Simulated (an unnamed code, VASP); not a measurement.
**Two plane-wave programs on CuO (Tenorite)**

Contents of POSCAR:

```
CuO
1.0
    2.3129616560     -1.6902431073      0.0000000000
    2.3129616560      1.6902431073      0.0000000000
   -0.8489238166      0.0000000000      4.9910572484
Cu O
2 2
Direct
    0.4968000000      0.0032000000      0.5000000000
    0.0032000000      0.4968000000      0.0000000000
    0.4056000000      0.5714000000      0.7537000000
    0.5714000000      0.4056000000      0.2537000000
```

Contents of INCAR.step1:

```
PREC = Accurate ; ENCUT = 520
ISMEAR = -1 ; SIGMA = 0.05
LREAL = False ; LASPH = True
NELM = 80 ; NBANDS = 25
GGA = PE ; ALGO = Normal
EDIFF = 1E-4 ; LWAVE = True
LCHARG = False
```

Contents of INCAR.step2:

```
PREC = Accurate ; ENCUT = 520
EDIFF = 1E-6 ; ISMEAR = -1
SIGMA = 0.05 ; LREAL = False
LASPH = True ; NELM = 80
ALGO = Normal ; ISIF = 2
LWAVE = False ; LCHARG = False
METAGGA = R2SCAN ; LMIXTAU = True
NBANDS = 25 ; ISTART = 1
```

The input KPOINTS:

```
Automatic mesh
0
Gamma
  10 10 5
```

input.yaml

```yaml
crystal:
  lattice:
    - [2.312961656, -1.6902431073, 0.0]
    - [2.312961656, 1.6902431073, 0.0]
    - [-0.8489238166, 0.0, 4.9910572484]
  atoms:
    - { symbol: Cu, position: [0.4968, 0.0032, 0.5] }
    - { symbol: Cu, position: [0.0032, 0.4968, 0.0] }
    - { symbol: O, position: [0.4056, 0.5714, 0.7537] }
    - { symbol: O, position: [0.5714, 0.4056, 0.2537] }
hamiltonian:
  xc: r2scan
  pseudopotentials: { kind: paw }
kpoints:
  mp_grid: { grid: [10, 10, 5] }
scf:
  occupations: { method: fermi_dirac, width: 0.05 }
output:
  forces: true
  stress: true
  eigenvalues: true
  write_density: true
  write_potential: true
  elf: true
  volumetric_format: npy
```

Alike in both runs: task single point; functional r2SCAN; k mesh 10 × 10 × 5; occupations fermi-dirac, width 0.05 eV; no spin polarisation.

|  | VASP | unnamed code |
| --- | --- | --- |
| version | VASP 6.6.1 | unnamed code |
| potentials or method | VASP PAW PBE potentials, release 64 (Cu, O) | unnamed-code PAW |
| plane-wave cutoff (eV) | 520 | 500 |
| valence electrons in the cell | 34 | 50 |

|  | VASP | unnamed code | unnamed code less VASP |
| --- | --- | --- | --- |
| gap on the k mesh at the Fermi level (eV) | none | none | - |
| pressure (GPa) | 8.0 | 6.8 | -1.19 |
| largest component of the traceless stress (GPa) | 2.51 | 2.35 | -0.159 |
| rms of the force components (eV/Å) | 0.492 | 0.478 | -0.0149 |

Atom by atom the forces differ by 0.026 eV/Å (rms over components). A gap of «none» marks a metal or a gap that the smearing closes. With one functional, cell and mesh, what is left measures potentials, basis and numerics. The two sets of potentials don't hold the same shells in valence.

Caveats: the run has no spin polarisation; semilocal functionals often make such compounds metallic where correlation or magnetic order opens a gap, which also shifts bond lengths; the PAW data sets were made with another functional, which shifts forces and pressure a little (VASP); the PAW data sets come from PBE, with cores solved anew for the run's functional, which leaves a small shift of forces and pressure (unnamed code).

Time and hardware:

|  | VASP | unnamed code |
| --- | --- | --- |
| wall time | not given | 33 s |
| run on | 1 core | 2 threads |
| processor | Intel Xeon 6975P-C (Granite Rapids) | Intel Xeon at 2.5 GHz (Skylake/Cascade Lake) |
| launch command | `mpirun -np 1 vasp_std > vasp.out` | `dft run input.yaml --threads 2 --pin off --max-ram 5632MiB --backend cpu --events-out ev --progress --plain --runs-dir out` |

Each run was timed once on a shared host, so it is rough. A time includes anything else that the run computed. The unnamed code was a development build. These times show the scale of the cost.
